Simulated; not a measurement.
# Varying the input for MnB₂

All trials start from this input:

```yaml
crystal:
  lattice:
    - [3.0050015855, 0.0, 0.0]
    - [-1.5025007928, 2.6024077115, 0.0]
    - [0.0, 0.0, 3.038]
  atoms:
    - { symbol: Mn, position: [0.0, 0.0, 0.0], spin: 4.0 }
    - { symbol: B, position: [0.3333333333, 0.6666666667, 0.5] }
    - { symbol: B, position: [0.6666666667, 0.3333333333, 0.5] }
basis:
  ecutwfc: 420
kpoints:
  mp_grid: { grid: [6, 6, 6] }
hamiltonian:
  xc: pbe
scf:
  occupations: { method: gaussian, width: 0.1 }
  lower_state_search: "off"
output:
  forces: true
  stress: true
  eigenvalues: true
  populations: true
magnetization:
  spin_polarized: true
```

Command:

```bash
dft run input.yaml --threads 1 --pin off --max-ram 1331MiB --backend cpu --events-out ev --progress --plain --runs-dir out
```

The run converges in 14 SCF iterations on 28 irreducible k-points: pressure -10.14 GPa, no gap, cell moment 1.94 μB.

The inputs are trials, many of them unsound on purpose. Their numbers show the effect of the settings and aren't properties of the material. Each trial's input is given as a difference from the reference's; energies are extrapolated to zero smearing where there is one, and pressure is positive in compression.

Trial 1:

```diff
 crystal:
   atoms:
-    - { symbol: Mn, position: [0.0, 0.0, 0.0], spin: 4.0 }
+    - { symbol: Mn, position: [0.0, 0.0, 0.0], spin: 2.07 }
 scf:
-  occupations: { method: gaussian, width: 0.1 }
+  occupations: { method: methfessel_paxton, width: 0.31 }
```

The run converges in 16 SCF iterations on 28 irreducible k-points: energy 0.70 meV per atom below the reference, pressure -10.16 GPa, no gap, cell moment 1.95 μB. It warns that the state wasn't tested for a lower one.

Trial 2:

```diff
 crystal:
   atoms:
-    - { symbol: Mn, position: [0.0, 0.0, 0.0], spin: 4.0 }
+    - { symbol: Mn, position: [0.0, 0.0, 0.0], spin: 2.07 }
 kpoints:
-  mp_grid: { grid: [6, 6, 6] }
+  mp_grid: { kspacing: 1.4 }
+  band_path: { path: [[0, 0, 0], [0.5, 0, 0], [0.5, 0.5, 0.5]], npoints: 8 }
 hamiltonian:
-  xc: pbe
+  xc: pbesol
```

The run converges in 12 SCF iterations on 4 irreducible k-points: pressure -14.80 GPa, no gap, cell moment 2.25 μB.

Trial 3:

```diff
 crystal:
   atoms:
-    - { symbol: Mn, position: [0.0, 0.0, 0.0], spin: 4.0 }
+    - { symbol: Mn, position: [0.0, 0.0, 0.0], spin: 2.07 }
 kpoints:
+  band_path: { path: ["Γ", Q, X], npoints: 5 }
 hamiltonian:
-  xc: pbe
+  xc: lda
 scf:
+  mixing: { ndim: 3, preconditioner: kerker_dos }
+  initial_density: { chi_scale: 0, normalization: atom }
+  max_iter: 66
```

The program refuses the input:

```text
Error: invalid value for `kpoints.band_path.path`: band-path label `Q` is not a tabulated point of the HEX Brillouin zone — supply the fractional reciprocal coordinate `[kx, ky, kz]` instead
```

Next try, with these keys changed back:

```diff
 kpoints:
-  band_path: { path: ["Γ", Q, X], npoints: 5 }
```

The run converges in 16 SCF iterations on 28 irreducible k-points: pressure -24.01 GPa, no gap, cell moment 1.83 μB.

Trial 4:

```diff
 crystal:
   atoms:
-    - { symbol: Mn, position: [0.0, 0.0, 0.0], spin: 4.0 }
+    - { symbol: Mn, position: [0.0, 0.0, 0.0], spin: 2.07 }
 basis:
+  ecutrho_ratio: 4
 scf:
-  occupations: { method: gaussian, width: 0.1 }
+  occupations: { method: tetrahedron }
```

The run converges in 16 SCF iterations on 28 irreducible k-points: energy 0.53 meV per atom below the reference, pressure -10.14 GPa, no gap, cell moment 1.93 μB. It warns that the printed bands weren't solved further after the SCF; that the state wasn't tested for a lower one; that forces and stress under tetrahedra may miss the energy's slope.

Trial 5:

```diff
 crystal:
   atoms:
-    - { symbol: Mn, position: [0.0, 0.0, 0.0], spin: 4.0 }
+    - { symbol: Mn, position: [0.0, 0.0, 0.0], spin: 2.07 }
 basis:
-  ecutwfc: 420
+  ecutwfc: 610
```

The run converges in 15 SCF iterations on 28 irreducible k-points: energy 1.74 meV per atom below the reference, pressure -10.15 GPa, no gap, cell moment 1.94 μB.

Trial 6:

```diff
 crystal:
   atoms:
-    - { symbol: Mn, position: [0.0, 0.0, 0.0], spin: 4.0 }
+    - { symbol: Mn, position: [0.0, 0.0, 0.0], spin: 2.07 }
 basis:
-  ecutwfc: 420
+  ecutwfc: 350
 hamiltonian:
-  xc: pbe
+  xc: r2scan
```

The run converges in 19 SCF iterations on 28 irreducible k-points: pressure -2.80 GPa, no gap, cell moment 2.74 μB. It warns that the cutoff lies under the recommended one, 500 eV for these potentials; that the state wasn't tested for a lower one.

Wall-clock times with 3 atoms in the input, where recorded: PBEsol single point, 2.9 s; PBE single point (4 runs), 5.9 to 9.2 s each; LDA single point, 6.5 s; r2SCAN single point, 12 s. They ran on one thread (processor not recorded). Each time covers all that its run computed. The program was a development build.
